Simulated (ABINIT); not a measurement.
TaC, 2 atoms in the cell. The structure is cubic, space group Fm-3m (No. 225). Conventional cell: a = 4.446 Å, b = 4.446 Å, c = 4.446 Å, α = 90.00°, β = 90.00°, γ = 90.00°. Ta (site symmetry m-3m) has 6 C at 2.22 Å as nearest neighbours. C (site symmetry m-3m) has 6 Ta at 2.22 Å as nearest neighbours. 

- Program: ABINIT 10.8.3 (patched build)
- Task: single point
- Functional: PBE
- Potentials or basis: JTH PAW PBE v2.0
- Cutoff: 626 eV
- k mesh: 10 × 10 × 10
- Occupations: fermi-dirac, width 0.05 eV
- Spin: no spin polarisation
- Fine-grid cutoff: 1224.51 eV

Potentials or basis: JTH PAW PBE v2.0.

Command:

```console
$ abinit run.abi > log 2>&1
```

Hardware: 1 thread of Arm Neoverse V1 (shared host).

Task: Estimate the wall time of this run.

Result: It took 22 s on 1 thread of Arm Neoverse V1, with other jobs on the host, peak memory 0.11 GiB. Counts: scf iterations 15, mpi ranks 1, k points 47, bands 13, plane waves 801.
